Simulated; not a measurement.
Input and command of a plane-wave DFT calculation:

```yaml
crystal:
  lattice:
    - [8.0103882425, 0.0, 0.0]
    - [0.0, 5.6641998462, 0.0]
    - [0.0, 0.0, 24.8100911819]
  atoms:
    - { symbol: Al, position: [0.25, 0.5, 0.3224494397] }
    - { symbol: Al, position: [0.75, 0.5, 0.3224494397] }
    - { symbol: As, position: [0.5, 0.25, 0.3224494397] }
    - { symbol: As, position: [0.0, 0.25, 0.3224494397] }
    - { symbol: Al, position: [0.5, 0.0, 0.4031664772] }
    - { symbol: Al, position: [0.0, 0.0, 0.4031664772] }
    - { symbol: As, position: [0.75, 0.75, 0.4031664772] }
    - { symbol: As, position: [0.25, 0.75, 0.4031664772] }
    - { symbol: Al, position: [0.75, 0.5036060789, 0.4879364473] }
    - { symbol: Al, position: [0.25, 0.5036060789, 0.4879364473] }
    - { symbol: As, position: [0.0, 0.2548288183, 0.4842031381] }
    - { symbol: As, position: [0.5, 0.2548288183, 0.4842031381] }
    - { symbol: Al, position: [0.0, -0.0726728783, 0.546121714] }
    - { symbol: Al, position: [0.5, -0.0726728783, 0.546121714] }
    - { symbol: As, position: [0.25, 0.7186626746, 0.5741398045] }
    - { symbol: As, position: [0.75, 0.7186626746, 0.5741398045] }
    - { symbol: "N", position: [0.8525835929, -0.0438259096, 0.6887020598], spin: 1.0 }
    - { symbol: O, position: [0.75, -0.0726728783, 0.6563644116] }
basis:
  ecutwfc: 420
kpoints:
  mp_grid: { grid: [2, 3, 1] }
hamiltonian:
  xc: pbe
  dispersion: d3bj
scf:
  occupations: { method: gaussian, width: 0.05 }
output:
  forces: true
  eigenvalues: true
  populations: true
  write_density: true
  write_potential: true
  elf: true
  volumetric_format: npy
magnetization:
  spin_polarized: true
relax:
  adjacent_minimum: "off"
  f_tol: 0.04
  max_steps: 100
  constraints: [{ sites: [0, 1, 2, 3, 4, 5, 6, 7] }]
efield:
  axis: 3
  dipole_correction: true
  ramp_width: 0.04
```

```bash
dft run input.yaml --threads 4 --pin off --max-ram 10240MiB --backend cpu --events-out ev --progress --plain --runs-dir out
```

Processor: Intel(R) Xeon(R) Platinum 8259CL CPU @ 2.50GHz (Skylake/Cascade Lake), 4 threads, on a host shared with other jobs.

Q: Estimate time, memory and problem size.

A: About 20 min on 4 threads of Intel(R) Xeon(R) Platinum 8259CL CPU @ 2.50GHz (Skylake/Cascade Lake), on a shared host, peak memory 2.8 GiB. It solves 96 bands at 4 k points (the mesh reduced by symmetry) with about 22103 plane waves, in 347 SCF iterations over 26 ionic steps.
